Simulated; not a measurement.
Gd2SeO2 (Ce2O2S-type structure)

**What was measured.** A cell as deposited of trigonal Gd2SeO2 (space group P-3m1), temperature not stated, from the Crystallography Open Database (1960), has a, c = 3.873, 6.854 Å and 17.81 Å³/atom.

Computed with an electronic-structure code (plane waves, PAW, 420 eV cutoff): PBE, scalar-relativistic, collinear spin, 8×4×4 k-mesh, Gaussian smearing of 0.05 eV. The datasets are the program's generated set soft_2.

```
CELL_PARAMETERS angstrom
3.90550 0.00000 0.00000
-3.90550 6.75982 -0.00015
0.00000 -0.00015 6.91066
ATOMIC_POSITIONS crystal
Gd 0.33350 0.33350 0.28993
Gd 0.66650 0.16650 0.71007
O 0.33323 0.33323 0.62545
O 0.66677 0.16677 0.37455
Se 0.00000 0.00000 0.00000
Gd 0.33350 0.83350 0.28993
Gd 0.66650 0.66650 0.71007
O 0.33323 0.83323 0.62545
O 0.66677 0.66677 0.37455
Se 0.00000 0.50000 0.00000
```

The start was a prototype's sites filled with these elements; the Crystallography Open Database holds the compound in this structure.

Magnetic state: antiferromagnetic, site spin moments Gd 6.79, -6.79 μB.

The cell above was scaled in volume, and shape and atoms were relaxed at each volume within its symmetry. Energies are counted from the cell above.

```tsv
V (Å³/atom)	ΔE (meV/atom)	P from the stress (GPa)
17.241	19.71	6.62
17.515	10.12	4.61
17.880	2.44	2.18
18.244	0.00	0.00
18.609	2.27	-1.95
18.974	8.72	-3.69
19.522	25.32	-5.96
20.069	49.02	-7.86
```

**Question.** Do the energies and the pressures agree? Compare −ΔE/ΔV between neighbouring points (1 meV/Å³ = 0.1602 GPa) with the mean of their pressures.

**Answer.** 
```
interval (Å³/atom)  −ΔE/ΔV (GPa)  mean P (GPa)
    17.24 to 17.51           5.6           5.6
    17.51 to 17.88           3.4           3.4
    17.88 to 18.24           1.1           1.1
    18.24 to 18.61          -1.0          -1.0
    18.61 to 18.97          -2.8          -2.8
    18.97 to 19.52          -4.9          -4.8
    19.52 to 20.07          -6.9          -6.9
```
They differ by 0.03 GPa at most.

**Question.** What do the two routes give for V0, B0 and B0′?

**Answer.** A third-order Birch–Murnaghan fit of the energies: V0 = 18.24 Å³/atom, B0 = 103 GPa, B0′ = 4.6. A polynomial of P in ln V, with B = −dP/d ln V at P = 0: V0 = 18.24 Å³/atom, B0 = 103 GPa, B0′ = 4.6.

B0·V0 = 102.9 GPa × 18.24 Å³ = 11.72 eV/atom sets the scale: near the minimum ΔE ≈ ½ B0 V0 x², with x = V/V0 − 1, and a pressure of 1.0 GPa squeezes the volume by about 1 %. At the ends of the curve: x = −5.5 % predicts 17.7 meV/atom and the run gives 19.7; x = +10.0 % predicts 58.6 meV/atom and the run gives 49.0. Compression costs more and expansion less than the parabola says, since the crystal stiffens as it shrinks; B0′ measures that.

**Comparison.** The computed cell (3.903, 6.911 Å, 18.24 Å³/atom) differs from the database's by +2.5 % in volume, about +0.8 % in length. PBE usually overestimates volumes by a few per cent.

For elements this heavy, spin–orbit coupling would shift levels and gaps; it isn't included here. The run wasn't fully tested for a lower electronic state. Site moments are of spin, integrated over atomic spheres.

Run times: 8 of the runs behind this (inputs of 10 atoms) took 2.2 to 3.2 min of wall time each (median 2.6 min), on 4 threads of Arm Neoverse V1. Launch command: `dft run input.yaml --threads 4 --pin off --max-ram 8192MiB --backend cpu --events-out ev --progress --plain --runs-dir out`. The hosts were shared with other jobs. The program was a development build.
